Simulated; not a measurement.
A plane-wave DFT run (scalar-relativistic PAW potentials unless the input names others): input and command.

```yaml
crystal:
  lattice:
    - [0.0, 1.52878718, 1.52878718]
    - [1.52878718, 0.0, 1.52878718]
    - [1.52878718, 1.52878718, 0.0]
  atoms:
    - { symbol: Ru, position: [0.0, 0.0, 0.0] }
basis:
  ecutwfc: 420
kpoints:
  mp_grid: { grid: [18, 18, 18] }
hamiltonian:
  xc: pbesol
scf:
  occupations: { method: gaussian, width: 0.1 }
  max_iter: 60
output:
  forces: true
  eigenvalues: true
  stress: true
```

```bash
dft run input.yaml --threads 1 --pin off --max-ram 1331MiB --backend cpu --events-out ev --progress --plain --runs-dir out
```

Abridged log:
```
Pseudopotentials: kind: paw
Pseudopotential: Ru, paw, valence charge 16, recommended cutoff 420 eV (normal)
Functional definition: PBEsol
Crystal: 1 atom, lattice volume = 7.146 Å³
Basis set: ecut = 420 eV, 137 PW (Γ), exchange–correlation on 30×30×30 points (8 copies of the dense FFT grid, shifted against one another)
Bands: 12, of which v1, the nominal top of the filled ones, is band 8 counted from 1 (7 counted from 0)
Symmetry: 48 space group operations
Space group: Fm-3m (ITA 225), of the structure as read, at distance tolerance 1.9e-5 Å
k-points: 195 of 5832
Initial density: superposition of atomic densities (neutral atoms: chi_scale 0, normalization atom), corrected by the library's trained network
Initial wavefunctions: pseudopotential atomic-orbital guess
Functional: x = pbesol(κ = 0.804, μ = 0.12345679), c = pbesol(β = 0.046)
SCF iter   1: F=—  HF=-5810.788569 eV  |F-HF|=—  |Δ(HF+E_count)|=         —  Δρ=6.85e-1  dr2=1.19e1  ethr=1.77e-3  ⟨swp⟩=5.0  Hψ=12999  notcnv=0
SCF iter   2: F=—  HF=-5806.770356 eV  |F-HF|=—  |Δ(HF+E_count)|=    4.02e0  Δρ=2.69e-1  dr2=8.32e-1  ethr=1.77e-3  ⟨swp⟩=3.6  Hψ=7034  notcnv=0  defer=50
SCF iter   3: F=—  HF=-5806.712941 eV  |F-HF|=—  |Δ(HF+E_count)|=   5.74e-2  Δρ=8.36e-2  dr2=7.31e-2  ethr=1.77e-3  ⟨swp⟩=2.4  Hψ=4313  notcnv=0  defer=50
SCF iter   4: F=—  HF=-5806.718979 eV  |F-HF|=—  |Δ(HF+E_count)|=   6.04e-3  Δρ=1.88e-3  dr2=6.17e-5  ethr=4.57e-4  ⟨swp⟩=1.0  Hψ=2381  notcnv=0  defer=49
SCF iter   5: F=—  HF=-5806.719038 eV  |F-HF|=—  |Δ(HF+E_count)|=   5.83e-5  Δρ=3.75e-4  dr2=3.88e-6  ethr=3.86e-7  ⟨swp⟩=2.3  Hψ=3967  notcnv=0  defer=49
SCF iter   6: F=-5806.719036 eV  HF=-5806.719036 eV  |F-HF|=1.27e-9  |Δ(HF+E_count)|=   1.16e-6  Δρ=2.48e-5  dr2=1.84e-8  ethr=6.25e-10  ⟨swp⟩=5.4  Hψ=14400  notcnv=0
SCF 1 converged in 6 iterations: F = -5806.719036 eV  dr2 = 1.84e-8
SCF converged after 6 iterations
Free energy (F): -5806.719036 eV
Harris-Foulkes:  -5806.719036 eV  (|F-HF|=1.27e-9)
Internal energy: -5806.716568 eV  (E = F + TS)
E sigma→0 (E₀):  -5806.717802 eV
Entropy (-TS):   -0.002468 eV (-2.468 meV/atom)
Fermi energy:    48.641428 eV
--- Forces (eV/Å), atoms counted from 1 ---
  atom   1  Ru     0.00000000     0.00000000     0.00000000
--- Stress (GPa, compression-positive) ---
      867.127893       0.000000       0.000000
        0.000000     867.127893       0.000000
        0.000000       0.000000     867.127893
  P = ⅓ Tr σ = 867.1279 GPa (8671.279 kbar)
```

Q: The run was meant for a cell not far from equilibrium. What should be changed?

A: The fault is a lattice far too small (lattice vectors times 0.800). Setting it back cures it. The run converged all the same, with an energy at zero smearing 9.6 eV/atom above the reference's, pressure 867.13 GPa, largest force 0.000 eV/Å, no gap on the mesh, so convergence alone doesn't show that an input is right. A reference run of the cell with lattice vectors 0.0000 1.9110 1.9110; 1.9110 0.0000 1.9110; 1.9110 1.9110 0.0000 Å and the atoms in their places converged with pressure -13.08 GPa, largest force 0.000 eV/Å, no gap on the mesh.

Run times: of two timed runs behind this, the shorter took 3.3 s of wall time and the longer 3.6 s, on one thread (processor not recorded). Of these: PBEsol single point, 3.6 s. The program was a development build.
